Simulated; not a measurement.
Point defect: Fe on an Al site in AlP

Method: DFT PBE, scalar-relativistic, plane waves, PAW. Run with 420 eV cutoff, 3×3×3 k-mesh, Gaussian smearing of 0.01 eV, collinear spin.

Host crystal, relaxed:

```
Al P
1.0
     3.88768    0.00000    0.00000
    -1.94384    3.36683    0.00000
     0.00000    0.00000    6.38072
Al P
2 2
Cartesian
  0.0000 2.2446 0.0003
  1.9438 1.1223 3.1906
  0.0000 2.2446 2.3925
  1.9438 1.1223 5.5829
```

Supercell of 16 atoms, rows in host cell vectors: 0 0 1; -2 0 0; 0 -2 0. Atoms relax at the host's cell, keeping the symmetry that the supercell leaves at the site. The cell is small, so energies carry finite-size errors of tenths of an eV. The host's Kohn–Sham gap is 1.96 eV. Atoms are taken from and returned to the elements' standard states. Charged cells are corrected for image charges with the computed static dielectric tensor (mean 10.5) and aligned with the host's potential at far atoms (alignment terms reach 0.21 eV; the program doubts the alignment in some charges, where it is up to 0.21 eV). No band-filling term is added, and the Fermi level counts from the host's valence band top.

Defect: Fe on an Al site at (0.333, 0.667, 0.000) of the host cell.

Task: What is the formation energy of the neutral defect?

Result: 2.33 eV.

Task: Does the neutral defect carry a moment, and how do its surroundings relax?

Result: It changes the cell's moment by 4.85 μB (a fraction, from partly filled bands). The nearest neighbours before are 3 P at 2.38 Å, 1 P at 2.39 Å; after relaxation the atoms near the site are 1 P at 2.34 Å, 3 P at 2.35 Å; the largest move is 0.05 Å.

Task: Charges +1, 0, -1 were computed. Which is stable where in the gap?

Result: Among the charges computed the stable one is +1 at the valence band top, changing to 0 at 0.01 eV, changing to -1 at 0.96 eV. In charge +1, 0, -1 the cell has partly filled bands: a level of the defect may be part filled, the carrier may sit in the host's bands, or levels may cross between the k points, so transitions that involve it are doubtful. Levels between neighbouring charges: (+1/0) 0.01 eV, (0/-1) 0.96 eV.

Run times: 7 of the runs behind this took 1.9 to 46 s of wall time each (median 18 s), on 1 to 4 threads of Arm Neoverse V1 (where recorded). For example: PBE single point, 3.9 s on 4 threads; PBE relaxation (3 runs), 41 to 46 s each on 4 threads. Launch command of the longest: `dft run input.yaml --threads 4 --pin off --max-ram 8192MiB --backend cpu --events-out ev --progress --plain --runs-dir out`. This isn't a like-for-like benchmark. Some machines were shared with other jobs. The program was a development build.
